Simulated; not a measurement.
Point defect: Cu interstitial in AlN

Computed with DFT PBE, scalar-relativistic, plane waves, PAW. (420 eV cutoff, 2×2×2 k-mesh, shifted by half a step, Gaussian smearing of 0.01 eV, collinear spin)

Host crystal, relaxed:

```yaml
crystal:
  lattice:
    - [0.00000, 2.20159, 2.20159]
    - [2.20159, 0.00000, 2.20159]
    - [2.20159, 2.20159, 0.00000]
  atoms:
    - { symbol: Al, position: [0.00000, 0.00000, 0.00000] }
    - { symbol: N, position: [0.75000, 0.75000, 0.75000] }
```

Supercell of 32 atoms, rows in host cell vectors: -1 3 -1; 3 -1 -1; -1 -1 -1. Atoms relax at the host's cell from a start displaced at random by 0.06 Å near the defect, so other minima may exist. The cell is small, so energies carry finite-size errors of tenths of an eV. The host's Kohn–Sham gap is 3.31 eV.

Starting moments were lost in some runs.

Defect: Cu interstitial, charge 0.

Command:

```bash
dft run input.yaml --threads 4 --pin off --max-ram 10240MiB --backend cpu --events-out ev --progress --plain --runs-dir out
```

The input:

```yaml
crystal:
  lattice:
    - [4.4031742003, -4.4031742003, 4.4031742003]
    - [-4.4031742003, 4.4031742003, 4.4031742003]
    - [-4.4031742003, -4.4031742003, -4.4031742003]
  atoms:
    - { symbol: Al, position: [0.25, 0.75, 0.0] }
    - { symbol: Al, position: [0.5, 0.75, 0.75] }
    - { symbol: Al, position: [0.7347652802, 0.7506346506, 0.4966311714] }
    - { symbol: Al, position: [0.0, 0.0, 1.0] }
    - { symbol: Al, position: [0.2385432529, -0.002194073, 0.7465280808] }
    - { symbol: Al, position: [-0.0103138036, 0.7342421834, 0.2358635081] }
    - { symbol: Al, position: [0.75, 0.25, 0.0] }
    - { symbol: Al, position: [0.5, 0.0, 0.5] }
    - { symbol: Al, position: [0.7386913314, -0.003363304, 0.2450664484] }
    - { symbol: Al, position: [-0.0086295105, 0.2536927418, 0.7521882683] }
    - { symbol: Al, position: [0.5, 0.5, 0.0] }
    - { symbol: Al, position: [0.2417541692, 0.2389700984, 0.48313572] }
    - { symbol: Al, position: [0.75, 0.5, 0.75] }
    - { symbol: Al, position: [0.5, 0.25, 0.25] }
    - { symbol: Al, position: [0.0, 0.5, 0.5] }
    - { symbol: Al, position: [0.25, 0.5, 0.25] }
    - { symbol: "N", position: [0.25, 0.0, 0.0] }
    - { symbol: "N", position: [0.5, 0.0, 0.75] }
    - { symbol: "N", position: [0.7537433836, -0.0098517491, 0.4922430815] }
    - { symbol: "N", position: [0.0, 0.25, 0.0] }
    - { symbol: "N", position: [0.2496693007, 0.2669677762, 0.7491127271] }
    - { symbol: "N", position: [0.0005585681, 0.0195650259, 0.2737666034] }
    - { symbol: "N", position: [0.75, 0.5, 0.0] }
    - { symbol: "N", position: [0.5, 0.25, 0.5] }
    - { symbol: "N", position: [0.75, 0.25, 0.25] }
    - { symbol: "N", position: [0.0, 0.5, 0.75] }
    - { symbol: "N", position: [0.5, 0.75, 0.0] }
    - { symbol: "N", position: [0.25, 0.5, 0.5] }
    - { symbol: "N", position: [0.75, 0.75, 0.75] }
    - { symbol: "N", position: [0.5, 0.5, 0.25] }
    - { symbol: "N", position: [0.0046619011, 0.7557141351, 0.514533824] }
    - { symbol: "N", position: [0.25, 0.75, 0.25] }
    - { symbol: Cu, position: [-0.0202154128, -0.0156067085, 0.4868028524], spin: 2.0 }
  host:
    lattice:
      - [0.0, 2.2015871002, 2.2015871002]
      - [2.2015871002, 0.0, 2.2015871002]
      - [2.2015871002, 2.2015871002, 0.0]
    atoms:
      - { symbol: Al, position: [0.0, 0.0, 0.0] }
      - { symbol: "N", position: [0.75, 0.75, 0.75] }
basis:
  ecutwfc: 420
  xc_grid: 2
kpoints:
  mp_grid: { grid: [2, 2, 2], shift: [0.5, 0.5, 0.5] }
hamiltonian:
  xc: pbe
scf:
  occupations: { method: gaussian, width: 0.01 }
output:
  forces: true
  stress: false
  eigenvalues: true
  populations: true
  charged_corrections:
    defect_position: [0.0, 0.0, 0.5]
    epsilon: [[8.6591, 0.0, 0.0], [0.0, 8.6591, 0.0], [0.0, 0.0, 8.6591]]
magnetization:
  spin_polarized: true
relax:
  adjacent_minimum: "off"
  f_tol: 0.025
  max_steps: 45
```

From the output:

```
Warning: RAYON_NUM_THREADS=4 ignored (pool sized by the plan → 4); use --threads N
Crystal: 33 atoms, lattice volume = 341.474 Å³
Basis set: ecut = 420 eV, 6699 PW (Γ), exchange–correlation on 108×108×108 points (8 copies of the dense FFT grid, shifted against one another)
Bands: 108, of which v1, the nominal top of the filled ones, is band 74 counted from 1 (73 counted from 0)
Symmetry: 1 space group operations
Space group: P1 (ITA 1), of the structure as read, at distance tolerance 7.0e-5 Å
k-points: 4 of 8 (time reversal used)
relax step   1: F+E_penalty+E_count = -21403.29186537 eV  Δ(F+E_penalty+E_count) = +0.000e0 eV  max|allowed force component| = 5.770e0 eV/Å  Δτ_max = 0.0000 Å
relax step   2: F+E_penalty+E_count = -21405.06176061 eV  Δ(F+E_penalty+E_count) = -1.770e0 eV  max|allowed force component| = 3.586e0 eV/Å  Δτ_max = 0.0890 Å
relax step   3: F+E_penalty+E_count = -21406.14015817 eV  Δ(F+E_penalty+E_count) = -1.078e0 eV  max|allowed force component| = 8.961e-2 eV/Å  Δτ_max = 0.1672 Å
relax step   4: F+E_penalty+E_count = -21406.14354224 eV  Δ(F+E_penalty+E_count) = -3.384e-3 eV  max|allowed force component| = 1.300e-2 eV/Å  Δτ_max = 0.0156 Å
SCF converged after 10 iterations
Free energy (F): -21406.143542 eV
E sigma→0 (E₀):  -21406.142578 eV
Fermi energy:    11.578382 eV
```

The relaxation gained 2.85 eV in 4 steps. It took 29 s on 4 threads of Intel(R) Xeon(R) 6975P-C (Granite Rapids), with other jobs on the host, peak memory 1.2 GiB.